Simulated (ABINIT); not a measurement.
Input of an ABINIT 10.8.3 (patched build) run:

File run.abi:

```
pp_dirpath "./"
pseudos "15_P_5_1.8_1.9_pbe_n_v1.0.psp8, 13_Al_3_1.9_1.9_pbe_n_v1.0.psp8"

acell 3.8544390642 3.8544390642 3.8544390642 Angstrom
rprim
     0.0000000000     0.7071067812     0.7071067812
     0.7071067812     0.0000000000     0.7071067812
     0.7071067812     0.7071067812     0.0000000000
ntypat 2
znucl 15 13
natom 2
typat 1 2
xred
     0.7500000000     0.7500000000     0.7500000000
     0.0000000000     0.0000000000     0.0000000000

ecut 14.0

kptopt 1
ngkpt 6 6 6
nshiftk 1
shiftk 0.0 0.0 0.0

ixc 11

nband 6
occopt 1

nstep 100
tolvrs 1.0e-10
diemac 6.0

iomode 3
prtwf 0
prteig 0
prtebands 0
enunit 2
prtvol 2
prtden 1
prtvha 1
prtvclmb 1
prtpot 1
prtelf 1
```

Potentials or basis: SPMS NC PBE v1.0.

Run with:

```console
$ mpirun --bind-to none -np 8 abinit run.abi > log 2>&1
```

Question: What does it give for the pressure?

Answer: 2.5 GPa.

Question: What does it give for the band gap on the k mesh?

Answer: 1.57 eV, indirect (least direct gap 3.33 eV).

**The experiment to reproduce.**

A printed reference work, data compilation reports, for a bulk crystal of AlP at 4.2 K: band gap 2.505 eV (indirect).

Against the measured gap of AlP, 2.505 eV (indirect; 4.2 K; a printed reference work, data compilation), the calculated 1.57 eV is off by -0.94 eV. The value is that of PBE on a finite k mesh, which can miss the band edges, without temperature or zero-point motion. Semilocal functionals fall short of measured gaps as a rule.

Timing: a run of the PBE single point behind this (2 atoms in its input) took 1.9 s of wall time on 8 MPI ranks of AMD EPYC 7R43 (Zen 3). The host was shared with other jobs.
